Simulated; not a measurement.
Runs of the program on LaSi3Ir. Symmetry: I4mm, No. 107, tetragonal system. Conventional cell: a = 4.278 Å, b = 4.278 Å, c = 9.830 Å, α = 90.00°, β = 90.00°, γ = 90.00°. Ir (site symmetry 4mm) has 5 Si at 2.38 to 2.40 Å as nearest neighbours. La (site symmetry 4mm) has 12 Si at 3.15 to 3.34 Å and 5 Ir at 3.39 Å as nearest neighbours. Si (site symmetry 4mm) has 1 Ir at 2.40 Å and 4 Si at 2.60 Å as nearest neighbours. Si (site symmetry 2mm) is surrounded by 2 Ir at 2.38 Å and 2 Si at 2.60 Å.

| task | level | spin | cell | k mesh | points for each segment of the path | gap on the mesh (eV) | pressure (GPa) | relaxed volume (Å³/atom) | largest force (eV/Å) |
| --- | --- | --- | --- | --- | --- | --- | --- | --- | --- |
| band structure | PBE | off | as given | 9 × 9 × 9 | 14 | none | 2.4 | - | 0.39 |
| relaxation of cell and atoms | LDA | off | relaxed | 9 × 9 × 9 | - | none | 0.0 | 17.47 | - |
| relaxation of cell and atoms | PBEsol | off | relaxed | 9 × 9 × 9 | - | - | 0.0 | 17.77 | - |
| band structure | LDA | SOC, no magnetisation | as given | 7 × 7 × 7 | 14 | none | -4.1 | - | (b) |
| band structure | PBE | SOC, no magnetisation | as given | 7 × 7 × 7 | 14 | none | (a) | - | (c) |

Alike in all rows: potentials or basis built-in PAW; cutoff (eV) 420; smearing fermi-dirac 0.05 eV.

Problem. Estimate the missing entries.

Solution. (a) 2.3; (b) 0.29; (c) 0.43.

Caveats: the PAW data sets come from PBE, with cores solved anew for the run's functional, which leaves a small shift of forces and pressure (some runs); the plane-wave basis is chosen anew once the cell has moved, so the energies of steps on either side of that aren't comparable (some runs); spin-orbit coupling is left out, which moves the levels of the heavy elements (some runs).

A k mesh can miss the band edges, and rows without SOC leave out spin-orbit coupling on Ir, La.

A gap of «none» marks a metal or a gap under the smearing width.

Wall times with 5 atoms in the input: PBE band structure, 11 s; PBEsol cell relaxation, 27 s; LDA cell relaxation, 30 s; LDA band structure with spin-orbit coupling, 59 s; PBE band structure with spin-orbit coupling, 60 s. They ran on 2 threads of Intel Xeon 6975P-C (Granite Rapids). Launch command: `dft run input.yaml --threads 2 --pin off --max-ram 5632MiB --backend cpu --events-out ev --progress --plain --runs-dir out`. This isn't a like-for-like benchmark. The hosts were shared with other jobs. The program was a development build.
